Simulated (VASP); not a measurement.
Set up this calculation in VASP 6.6.1, as the native input.

```yaml
Task: single point
Functional: PBE
Potentials_or_basis: VASP PAW PBE potentials, release 64 (Ti_sv, S)
Cutoff: 520 eV
k_mesh: 15 × 15 × 14
Occupations: gaussian, width 0.1 eV
Spin: no spin polarisation
Dipole_correction: no
Further_INCAR_settings: ALGO = Normal; EDIFF = 1e-06; NBANDS = 16
```

The structure of TiS lies in POSCAR:

```
TiS
1.0
    3.1891921680      0.0000000000      0.0000000000
   -1.5945960840      2.7619214350      0.0000000000
    0.0000000000      0.0000000000      3.1772623580
Ti S
1 1
Direct
    0.6666666667      0.3333333333      0.0000000000
    0.0000000000      0.0000000000      0.5000000000
```

The cell comes from a database or a generator and needn't be the stable form of this composition.

These files were run (other wordings do the same):

INCAR

```
PREC = Accurate
ENCUT = 520
EDIFF = 1E-6
ISMEAR = 0
SIGMA = 0.1
LREAL = F
LASPH = T
NELM = 100
ALGO = Normal
ISIF = 2
LWAVE = F
LCHARG = T
GGA = PE
LELF = T
LVHAR = T
NBANDS = 16
```

KPOINTS

```
regular mesh
0
Gamma
  15 15 14
```

Potentials or basis: VASP PAW PBE potentials, release 64 (Ti_sv, S).

Command:

```bash
$ cat potpaw_PBE.64/Ti_sv/POTCAR potpaw_PBE.64/S/POTCAR > POTCAR
$ mpirun -np 1 vasp_std > vasp.out
```

Results of the run:

```yaml
Pressure: 9.9 GPa
Band_gap_on_the_k_mesh: none (metal or under the smearing width)
```

Wall time 23 s on 1 thread of Intel(R) Xeon(R) 6975P-C (Granite Rapids) (shared host), peak memory 0.21 GiB.
